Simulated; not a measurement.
# MoPt (P-6m2): notebook

Runs on MoPt. Level: PBEsol. Tasks: single point, equation of state.

All numbers are computed with an electronic-structure code; they aren't measurements. Logs are shortened: lines on timing, memory, paths and dates and some standing lists are left out, and cuts for length are marked.

## Step 1: The crystal as given

The structure is hexagonal, space group P-6m2 (No. 187). The conventional cell has a = 2.821 Å, b = 2.821 Å, c = 4.527 Å, α = 90.00°, β = 90.00°, γ = 120.00°. Pt (site symmetry -6m2) has 6 Mo at 2.79 Å and 6 Pt at 2.82 Å as nearest neighbours. Mo (site symmetry -6m2) has 6 Pt at 2.79 Å and 6 Mo at 2.82 Å as nearest neighbours.

The cell comes from a database or a generator and needn't be the stable form of this composition.

## Step 2: Single point, PBEsol, 14.67 Å³/atom (volume scaled by 0.94)

input.yaml

```yaml
crystal:
  lattice:
    - [2.7638774491, 0.0, 0.0]
    - [-1.3819387245, 2.3935880838, 0.0]
    - [0.0, 0.0, 4.4346725177]
  atoms:
    - { symbol: Pt, position: [0.3333333333, 0.6666666667, 0.5] }
    - { symbol: Mo, position: [0.6666666667, 0.3333333333, 0.0] }
kpoints:
  mp_grid: { grid: [11, 11, 6] }
scf:
  occupations: { method: fermi_dirac, width: 0.05 }
hamiltonian:
  xc: pbesol
  pseudopotentials: { kind: all_electron, lapw: { basis_error: 0.001 } }
output:
  forces: true
  stress: true
  eigenvalues: true
```

Potentials or basis: all-electron LAPW, scalar-relativistic.

On the command line:

```console
$ dft run input.yaml --threads 1 --pin off --max-ram 3072MiB --backend cpu --events-out ev --progress --plain --runs-dir out
```

What it wrote:

```text
Warning: RAYON_NUM_THREADS=1 ignored (pool sized by the plan → 1); use --threads N
LAPW: plane waves up to 8.455 Å⁻¹, error target 1.0e-3 eV per atom; small_component_spin mean_spin; Mo in spheres of 1.350 Å, 30 of its electrons in bands, Dirac shells []; Pt in spheres of 1.382 Å, 42 of its electrons in bands, Dirac shells [] (how accurate: hamiltonian.pseudopotentials.lapw.basis_error, Limitations)
Engine: dft, x86_64-unknown-linux-gnu
Pseudopotentials: kind: all_electron
Pseudopotential: Pt, LAPW, valence charge 42, lapw/all_electron/scalar/gaussian/Pt, Koelling and Harmon's equation, gaussian nucleus
Pseudopotential: Mo, LAPW, valence charge 30, lapw/all_electron/scalar/gaussian/Mo, Koelling and Harmon's equation, gaussian nucleus
Functional definition: PBEsol
  exchange = pbesol_x
  correlation = pbesol_c
Crystal: 2 atoms, lattice volume = 29.338 Å³
Basis set: ecut = 272.3501207034867 eV, 311 PW (Γ), exchange–correlation at level 2
Bands: 44, of which v1, the nominal top of the filled ones, is band 36 counted from 1 (35 counted from 0)
Symmetry: 12 space group operations
Space group: P-6m2 (ITA 187), of the structure as read, at distance tolerance 3.1e-5 Å
k-points: 64 of 726 (time reversal used)
Non-local potential: Pt, projectors of the file, none
Non-local potential: Mo, projectors of the file, none
Initial density: superposition of atomic densities (chi_scale 0.1, normalization cell, long waves kept (reshape's long-wave potential 0.00 eV rms))
Initial wavefunctions: plane waves of lowest kinetic energy (no species holds an atomic orbital)
Functional: x = pbesol(κ = 0.804, μ = 0.12345679012345678), c = pbesol(β = 0.046)
iter 1 solved again at ethr=3.52e-3 eV; its pass at ethr=1.00e-1 eV (dr2=2.54e0 eV) is discarded
SCF iter   1: F=—  HF=-610939.291541 eV  |F-HF|=—  |Δ(HF+E_count)|=         —  Δρ=6.22e-2  dr2=2.54e0  ethr=3.52e-3  ⟨swp⟩=2.0  Hψ=17082  notcnv=0
preconditioner: auto → Kerker (q_TF=auto, 3.169 Å⁻¹)  [metal: Δε(μ)=0.108 eV  Ē_g=11.511 eV  σ=0.050 eV  W_gap=0.49  n_scr=22 (ndim 8)  ℏωp=27.4 eV  f_vac=0.000  D(μ)=1.14/eV (n_scr^D=8)]
SCF iter   2: F=—  HF=-610938.619505 eV  |F-HF|=—  |Δ(HF+E_count)|=   6.72e-1  Δρ=4.98e-2  dr2=1.57e0  ethr=3.52e-3  ⟨swp⟩=2.2  Hψ=7909  notcnv=0
SCF iter   3: F=—  HF=-610937.890572 eV  |F-HF|=—  |Δ(HF+E_count)|=   7.29e-1  Δρ=1.99e-2  dr2=1.98e-1  ethr=2.18e-3  ⟨swp⟩=2.0  Hψ=8156  notcnv=0
SCF iter   4: F=—  HF=-610937.842812 eV  |F-HF|=—  |Δ(HF+E_count)|=         —  Δρ=1.13e-2  dr2=6.03e-2  ethr=2.75e-4  ⟨swp⟩=2.0  Hψ=8337  notcnv=0
the basis was enlarged: its passes take 486.7 KiB over the memory plan, 1 of 1 planned eigensolver slots
SCF iter   5: F=—  HF=-610937.831871 eV  |F-HF|=—  |Δ(HF+E_count)|=   1.09e-2  Δρ=4.05e-3  dr2=8.10e-3  ethr=8.38e-5  ⟨swp⟩=2.0  Hψ=8296  notcnv=0
iter 6 solved again at ethr=5.08e-7 eV; its pass at ethr=1.12e-5 eV (dr2=3.66e-4 eV) is discarded
SCF iter   6: F=—  HF=-610937.830879 eV  |F-HF|=—  |Δ(HF+E_count)|=   9.92e-4  Δρ=1.09e-3  dr2=3.66e-4  ethr=5.08e-7  ⟨swp⟩=2.0  Hψ=13968  notcnv=0
SCF iter   7: F=—  HF=-610937.830741 eV  |F-HF|=—  |Δ(HF+E_count)|=   1.38e-4  Δρ=6.37e-4  dr2=2.33e-4  ethr=5.08e-7  ⟨swp⟩=2.0  Hψ=8224  notcnv=0
SCF iter   8: F=—  HF=-610937.830670 eV  |F-HF|=—  |Δ(HF+E_count)|=   7.12e-5  Δρ=2.56e-4  dr2=2.13e-5  ethr=3.23e-7  ⟨swp⟩=2.0  Hψ=8224  notcnv=0
SCF iter   9: F=—  HF=-610937.830669 eV  |F-HF|=—  |Δ(HF+E_count)|=   3.00e-7  Δρ=9.43e-5  dr2=8.91e-6  ethr=2.96e-8  ⟨swp⟩=2.0  Hψ=8224  notcnv=0
SCF iter  10: F=—  HF=-610937.830668 eV  |F-HF|=—  |Δ(HF+E_count)|=   1.51e-6  Δρ=2.77e-5  dr2=2.85e-7  ethr=1.24e-8  ⟨swp⟩=2.0  Hψ=8224  notcnv=0
SCF iter  11: F=-610937.830668 eV  HF=-610937.830668 eV  |F-HF|=1.25e-8  |Δ(HF+E_count)|=   2.10e-8  Δρ=1.04e-5  dr2=2.96e-8  ethr=3.96e-10  ⟨swp⟩=2.0  Hψ=8224  notcnv=0
SCF 1 converged in 11 iterations: F = -610937.830668 eV  dr2 = 2.96e-8
SCF converged after 11 iterations
Free energy (F): -610937.830668 eV
Harris-Foulkes:  -610937.830668 eV  (|F-HF|=1.25e-8)
Internal energy: -610937.820600 eV  (E = F + TS)
E sigma→0 (E₀):  -610937.825634 eV
Entropy (-TS):   -0.010068 eV (-5.034 meV/atom)
Fermi energy:    27.626770 eV
--- Per-component energies (eV) ---
  E_band       = -7340.277262
  E_kinetic    = 682791.102723
  E_xc         = -12866.566178
  E_electrostatic = -1280862.357146  (all electrons and nuclei)
  E_smearing   = -0.010068  (= −TS)
  E_closure    = 0.000000  (closes the sum)
  E_atoms      = -610918.734528  (free atoms, spherical and without spin; not in F)
  Σ components = -610937.830668   (vs F -610937.830668, Δ=0.00e0)
  Basis errors (estimates in eV, not in F): energy 1.9e-4 per atom: plane waves 1.5e-4 (7.6e-5 summed), levels above the bands 1.2e-124, relativity 5.0e-8, radial functions 3.9e-5, core shells 2.3e-7; eigenvalues (radial functions only) 3.5e-6; not estimated: angular momenta, meshes, grids; target (lapw.basis_error) 1.0e-3; muffin-tin radii Mo 1.350 Å, Pt 1.382 Å
--- Forces (eV/Å), atoms counted from 1 ---
  atom   1  Pt    -0.00000000     0.00000000     0.00000000
  atom   2  Mo     0.00000000    -0.00000000     0.00000000
  max |Σ_I F_I| component: 9.25e-18 eV/Å
--- Stress (GPa, compression-positive) ---
        5.796811       0.000000       0.000000
        0.000000       5.796811       0.000000
        0.000000       0.000000       8.188333
  P = ⅓ Tr σ = 6.5940 GPa (65.940 kbar)
--- Band table (eV; the first three rows and the last of 64) ---
  k-point 0: bands = ["-347.8932", "-347.8753", "-347.8753", "-276.2376", "-276.1861", "-276.1861", "-276.0979", "-276.0979", "-190.0537", "-190.0537", "-190.0438", "-190.0322", "-190.0322", "-71.6003", "-40.1822", "-40.1586", "-40.1586", "-40.1016", "-40.1016", "-40.0374", "-40.0334", "-33.4326", "-25.9181", "-25.5356", "-25.5356", "-7.6500", "-6.8157", "-6.8157", "17.7987", "20.8101", "23.5135", "23.5135", "24.9535", "25.0752", "25.0752", "26.8265", "26.8265", "27.8825", "29.8807", "29.8807", "36.6208", "40.9641", "43.0833", "44.2527"]
  k-point 1: bands = ["-347.8932", "-347.8753", "-347.8753", "-276.2376", "-276.1861", "-276.1861", "-276.0979", "-276.0979", "-190.0537", "-190.0537", "-190.0438", "-190.0322", "-190.0322", "-71.6003", "-40.1822", "-40.1586", "-40.1586", "-40.1016", "-40.1016", "-40.0374", "-40.0334", "-33.4338", "-25.9148", "-25.5356", "-25.5356", "-7.6619", "-6.8159", "-6.8159", "18.0522", "20.9419", "23.4659", "23.4659", "24.7256", "25.0010", "25.0010", "27.0137", "27.0137", "27.0377", "29.8988", "29.8988", "37.8413", "40.5255", "43.1721", "44.4744"]
  k-point 2: bands = ["-347.8932", "-347.8753", "-347.8753", "-276.2376", "-276.1861", "-276.1861", "-276.0979", "-276.0979", "-190.0537", "-190.0537", "-190.0438", "-190.0322", "-190.0322", "-71.6003", "-40.1822", "-40.1586", "-40.1586", "-40.1016", "-40.1016", "-40.0374", "-40.0334", "-33.4360", "-25.9080", "-25.5356", "-25.5356", "-7.6856", "-6.8163", "-6.8163", "18.6399", "21.3456", "23.3901", "23.3901", "23.9542", "24.8343", "24.8343", "25.7494", "27.4477", "27.4477", "29.8639", "29.8639", "39.8595", "40.7455", "42.1761", "45.7257"]
  k-point 63: bands = ["-347.8932", "-347.8753", "-347.8753", "-276.2376", "-276.1861", "-276.1861", "-276.0979", "-276.0979", "-190.0537", "-190.0537", "-190.0438", "-190.0322", "-190.0322", "-71.5744", "-40.1813", "-40.1598", "-40.1595", "-40.1011", "-40.1009", "-40.0371", "-40.0351", "-33.2122", "-25.8599", "-25.8349", "-25.7622", "-7.7932", "-7.5560", "-7.4472", "21.8021", "21.9107", "22.5101", "22.8004", "23.4961", "25.6069", "26.3682", "27.2107", "27.9175", "30.0179", "33.6191", "35.6001", "36.0110", "37.7358", "38.8873", "39.8564"]
```

Wall time 1.7 min (1 thread of Intel Xeon at 2.50GHz (Skylake/Cascade Lake), shared host); peak memory 0.43 GiB.

Results:

| Quantity | Value |
| --- | --- |
| Free energy | -610937.8307 eV |
| Pressure | 6.6 GPa |
| Band gap on the k mesh | none (metal or under the smearing width) |

## Step 3: Single point, PBEsol, 14.98 Å³/atom (volume scaled by 0.96)

input.yaml, as its differences from that of step 2:

```diff
@@ -2,5 +2,5 @@
   lattice:
-    - [2.7638774491, 0.0, 0.0]
-    - [-1.3819387245, 2.3935880838, 0.0]
-    - [0.0, 0.0, 4.4346725177]
+    - [2.7833420161, 0.0, 0.0]
+    - [-1.391671008, 2.4104448933, 0.0]
+    - [0.0, 0.0, 4.4659036349]
   atoms:
```

Potentials or basis: all-electron LAPW, scalar-relativistic.

On the command line:

```console
$ dft run input.yaml --threads 1 --pin off --max-ram 3072MiB --backend cpu --events-out ev --progress --plain --runs-dir out
```

Run time: 93 s. Hardware: 1 thread of Intel Xeon at 2.50GHz (Skylake/Cascade Lake), shared host; peak memory 0.43 GiB.

The run converged. Its results:

```
Free energy            : -610937.8434 eV
Pressure               : 0.1 GPa
Band gap on the k mesh : none (metal or under the smearing width)
```

## Step 4: Single point, PBEsol, 15.29 Å³/atom (volume scaled by 0.98)

input.yaml, as its differences from that of step 3:

```diff
@@ -2,5 +2,5 @@
   lattice:
-    - [2.7833420161, 0.0, 0.0]
-    - [-1.391671008, 2.4104448933, 0.0]
-    - [0.0, 0.0, 4.4659036349]
+    - [2.8025380848, 0.0, 0.0]
+    - [-1.4012690424, 2.4270691765, 0.0]
+    - [0.0, 0.0, 4.4967039436]
   atoms:
```

On the command line:

```console
$ dft run input.yaml --threads 1 --pin off --max-ram 3072MiB --backend cpu --events-out ev --progress --plain --runs-dir out
```

Run time: 99 s. Hardware: 1 thread of Intel Xeon at 2.50GHz (Skylake/Cascade Lake), shared host; peak memory 0.43 GiB.

Results (log left out):

| Quantity | Value |
| --- | --- |
| Free energy | -610937.8321 eV |
| Pressure | -5.7 GPa |
| Band gap on the k mesh | none (metal or under the smearing width) |

## Step 5: Single point, PBEsol, 15.61 Å³/atom

input.yaml, as its differences from that of step 4:

```diff
@@ -2,5 +2,5 @@
   lattice:
-    - [2.8025380848, 0.0, 0.0]
-    - [-1.4012690424, 2.4270691765, 0.0]
-    - [0.0, 0.0, 4.4967039436]
+    - [2.8214747274, 0.0, 0.0]
+    - [-1.4107373637, 2.44346879, 0.0]
+    - [0.0, 0.0, 4.527088]
   atoms:
```

On the command line:

```console
$ dft run input.yaml --threads 1 --pin off --max-ram 3072MiB --backend cpu --events-out ev --progress --plain --runs-dir out
```

Wall time 96 s (1 thread of Intel Xeon at 2.50GHz (Skylake/Cascade Lake), shared host); peak memory 0.43 GiB.

Results (log left out):

```
Free energy            : -610937.7995 eV
Pressure               : -10.9 GPa
Band gap on the k mesh : none (metal or under the smearing width)
```

## Step 6: Single point, PBEsol, 15.92 Å³/atom (volume scaled by 1.02)

input.yaml, as its differences from that of step 5:

```diff
@@ -2,5 +2,5 @@
   lattice:
-    - [2.8214747274, 0.0, 0.0]
-    - [-1.4107373637, 2.44346879, 0.0]
-    - [0.0, 0.0, 4.527088]
+    - [2.8401605351, 0.0, 0.0]
+    - [-1.4200802675, 2.4596511741, 0.0]
+    - [0.0, 0.0, 4.557069589]
   atoms:
```

Potentials or basis: all-electron LAPW, scalar-relativistic.

On the command line:

```console
$ dft run input.yaml --threads 1 --pin off --max-ram 3072MiB --backend cpu --events-out ev --progress --plain --runs-dir out
```

Wall time 94 s (1 thread of Intel Xeon at 2.50GHz (Skylake/Cascade Lake), shared host); peak memory 0.43 GiB.

It converged, with:

```yaml
Free_energy: -610937.7480 eV
Pressure: -15.4 GPa
Band_gap_on_the_k_mesh: none (metal or under the smearing width)
```

## Step 7: Single point, PBEsol, 16.23 Å³/atom (volume scaled by 1.04)

input.yaml, as its differences from that of step 6:

```diff
@@ -2,5 +2,5 @@
   lattice:
-    - [2.8401605351, 0.0, 0.0]
-    - [-1.4200802675, 2.4596511741, 0.0]
-    - [0.0, 0.0, 4.557069589]
+    - [2.8586036527, 0.0, 0.0]
+    - [-1.4293018264, 2.4756233825, 0.0]
+    - [0.0, 0.0, 4.5866617791]
   atoms:
```

On the command line:

```console
$ dft run input.yaml --threads 1 --pin off --max-ram 3072MiB --backend cpu --events-out ev --progress --plain --runs-dir out
```

Run time: 92 s. Hardware: 1 thread of Intel Xeon at 2.50GHz (Skylake/Cascade Lake), shared host; peak memory 0.43 GiB.

The run converged. Its results:

```yaml
Free_energy: -610937.6799 eV
Pressure: -19.5 GPa
Band_gap_on_the_k_mesh: none (metal or under the smearing width)
```

## Step 8: Single point, PBEsol, 16.54 Å³/atom (volume scaled by 1.06)

input.yaml, as its differences from that of step 7:

```diff
@@ -2,5 +2,5 @@
   lattice:
-    - [2.8586036527, 0.0, 0.0]
-    - [-1.4293018264, 2.4756233825, 0.0]
-    - [0.0, 0.0, 4.5866617791]
+    - [2.8768118102, 0.0, 0.0]
+    - [-1.4384059051, 2.4913921095, 0.0]
+    - [0.0, 0.0, 4.615876973]
   atoms:
```

On the command line:

```console
$ dft run input.yaml --threads 1 --pin off --max-ram 3072MiB --backend cpu --events-out ev --progress --plain --runs-dir out
```

Wall time 83 s (1 thread of Intel Xeon at 2.50GHz (Skylake/Cascade Lake), shared host); peak memory 0.43 GiB.

It converged, with:

```
Free energy            : -610937.5970 eV
Pressure               : -23.0 GPa
Band gap on the k mesh : none (metal or under the smearing width)
```

## Step 9: Equation of state, PBEsol

Potentials or basis: all-electron LAPW, scalar-relativistic.

This step only gathers the single runs of the series.

Results:

```
Equilibrium volume                        : 14.98 Å³/atom
Bulk modulus at fixed shape and positions : 296 GPa
Pressure derivative of the bulk modulus   : 4.8
```

Energy against volume, from the lowest point:
```tsv
volume (Å³/atom)	energy (meV/atom)
14.669	6.36
14.981	0.00
15.293	5.66
15.605	21.95
15.917	47.68
16.230	81.74
16.542	123.17
```

Caveat: the cell was scaled at fixed shape and fractional positions, which overstates the stiffness of a crystal with free parameters, most of all of layers and chains. Spin-orbit coupling is left out, which matters for the levels of Pt.
